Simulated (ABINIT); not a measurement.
Here is an ABINIT 10.8.3 (patched build) calculation.

Contents of run.abi:

```
pp_dirpath "./"
pseudos "Pb.GGA_PBE-dft.xml, Sn.GGA_PBE-dft.xml, Se.GGA_PBE-dft.xml"

acell 7.4721739662 7.4721739662 7.4721739662 Angstrom
rprim
     0.2887127242     0.1666883691     0.9427936946
    -0.2887127242     0.1666883691     0.9427936946
     0.0000000000    -0.3333767381     0.9427936946
ntypat 3
znucl 82 50 34
natom 4
typat 1 2 3 3
xcart
     0.0000000000     0.0000000000     0.0000000000
     0.0000000000     0.0000000001    10.5670777500
     0.0000000000     0.0000000000     5.2294396638
     0.0000000000     0.0000000001    15.9047158362 Angstrom

ecut 326.536635 eV
pawecutdg 24.0
pawxcdev 0

kptopt 1
ngkpt 5 5 5
nshiftk 1
shiftk 0.0 0.0 0.0

ixc -116133

nband 36
occopt 3
tsmear 0.05 eV

nstep 100
tolvrs 1.0e-9

iomode 3
prtwf 0
prtden 0
prteig 0
prtebands 0
enunit 1
prtvol 2
```

Potentials or basis: unnamed-code PAW PBE default generated set, frozen core.

Launch:

```bash
$ abinit run.abi > log 2>&1
```

**Question.** What does it give for the largest force?

**Answer.** 0.005 eV/Å.

**Question.** What does it give for the band gap on the k mesh?

**Answer.** 0.15 eV, direct.

Forces in eV/Å, atoms in the order of the input:
```
Pb   0.000  0.000  0.000
Sn   0.000  0.000  0.000
Se   0.000  0.000  0.005
Se   0.000  0.000 -0.005
```

Caveat: the PAW data sets were made with another functional, which shifts forces and pressure a little; spin-orbit coupling is left out, which as a rule narrows the gap of such compounds by several tenths of an eV; an odd mesh through Γ misses points on the zone boundary, where band edges often lie.

Run time: the PBEsol single point behind this (4 atoms in its input) took 2.2 min of wall time on one thread of Intel Xeon 6975P-C (Granite Rapids). The host was shared with other jobs, which can slow a run.
